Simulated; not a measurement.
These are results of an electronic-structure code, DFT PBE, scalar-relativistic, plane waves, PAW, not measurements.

Structure of TiAu:

```xyz
2
Lattice="3.2636 0.0000 0.0000 0.0000 3.2636 0.0000 0.0000 0.0000 3.2636" Properties=species:S:1:pos:R:3 pbc="T T T"
Ti    1.6318    1.6318    1.6318
Au    0.0000    0.0000    0.0000
```

Plane waves to 420 eV, a k mesh through Γ of 14×14×14 on the computed 2-atom cell and Gaussian smearing (0.10 eV); no spin polarisation.

Levels along Γ–X–M–Γ–R–X | R–M, in eV from the Fermi level, sorted by energy at each point. Points in fractions of the primitive reciprocal vectors: Γ (0.000 0.000 0.000), X (0.000 0.500 0.000), M (0.500 0.500 0.000), R (0.500 0.500 0.500).
```tsv
point	k (1/Å, with 2π)	band 12	band 13	band 14	band 15	band 16	band 17	band 18
Γ	0.000	-4.33	-4.33	-4.33	0.26	0.26	1.91	1.91
-	0.138	-4.35	-4.35	-4.32	0.21	0.27	1.78	1.78
-	0.275	-4.40	-4.40	-4.28	0.08	0.28	1.47	1.47
-	0.412	-4.48	-4.48	-4.22	-0.12	0.21	1.09	1.09
-	0.550	-4.57	-4.57	-4.16	-0.35	-0.14	0.75	0.75
-	0.688	-4.64	-4.64	-4.10	-0.89	-0.56	0.48	0.48
-	0.825	-4.69	-4.28	-4.06	-1.83	-0.71	0.31	0.31
X	0.963	-4.71	-4.04	-3.84	-2.40	-0.77	0.25	0.25
-	1.100	-4.73	-4.12	-3.59	-2.42	-0.69	0.28	0.34
-	1.238	-4.79	-4.30	-3.09	-2.46	-0.46	0.37	0.60
-	1.375	-4.88	-4.54	-2.50	-2.49	-0.14	0.45	0.95
-	1.513	-4.77	-4.55	-2.50	-1.83	0.21	0.44	1.31
-	1.650	-4.96	-3.95	-2.44	-1.16	0.27	0.50	1.61
-	1.788	-5.08	-3.48	-2.24	-0.57	-0.08	0.65	1.82
M	1.925	-5.12	-3.33	-2.06	-0.31	-0.31	0.68	1.89
-	2.120	-5.04	-3.60	-2.53	-0.44	-0.15	0.64	1.71
-	2.314	-4.82	-4.18	-3.58	-0.50	0.09	0.44	1.31
-	2.509	-4.82	-4.54	-4.50	-0.34	0.20	0.25	0.94
-	2.703	-4.67	-4.64	-4.34	-0.06	0.24	0.38	0.84
-	2.898	-4.50	-4.48	-4.28	0.07	0.25	1.01	1.14
-	3.092	-4.37	-4.37	-4.30	0.20	0.26	1.64	1.65
Γ	3.287	-4.33	-4.33	-4.33	0.26	0.26	1.91	1.91
-	3.525	-4.39	-4.39	-4.30	0.22	0.22	1.41	1.77
-	3.763	-4.58	-4.58	-4.35	0.17	0.17	0.68	1.42
-	4.001	-4.84	-4.84	-4.68	0.19	0.19	0.76	1.05
-	4.239	-4.70	-4.70	-4.69	-0.12	-0.12	1.12	1.12
-	4.478	-4.15	-4.15	-3.57	-0.78	-0.78	1.58	1.58
-	4.716	-3.60	-3.60	-2.42	-1.49	-1.49	1.99	1.99
R	4.954	-3.28	-3.28	-1.87	-1.87	-1.87	2.15	2.15
-	5.148	-3.60	-3.44	-2.11	-1.78	-1.53	2.00	2.10
-	5.343	-4.15	-3.96	-2.42	-1.63	-0.93	1.59	1.94
-	5.537	-4.71	-4.66	-2.52	-1.64	-0.41	1.03	1.76
-	5.732	-5.06	-4.88	-2.52	-2.01	-0.05	0.41	1.64
-	5.926	-4.99	-4.51	-2.67	-2.48	-0.17	0.15	1.23
-	6.121	-4.79	-4.18	-3.40	-2.43	-0.61	0.23	0.53
X	6.315	-4.71	-4.04	-3.84	-2.40	-0.77	0.25	0.25
R	6.315	-3.28	-3.28	-1.87	-1.87	-1.87	2.15	2.15
-	6.453	-3.53	-3.29	-1.86	-1.82	-1.82	2.05	2.15
-	6.590	-4.11	-3.29	-1.87	-1.68	-1.68	1.79	2.14
-	6.728	-4.77	-3.30	-1.91	-1.45	-1.45	1.46	2.13
-	6.865	-5.34	-3.31	-1.96	-1.15	-1.15	1.15	2.12
-	7.003	-5.23	-3.32	-2.01	-0.80	-0.80	0.89	2.11
-	7.140	-5.15	-3.32	-2.05	-0.47	-0.47	0.73	2.10
M	7.278	-5.12	-3.33	-2.06	-0.31	-0.31	0.68	1.89
```

Spin-orbit coupling is left out, which matters for the bands of heavy elements. Spin polarisation was left out, and a magnetic state may lie lower.

The PBE single point behind this (2 atoms in its input) took 27 s of wall time on one thread (processor not recorded). The program was a development build.
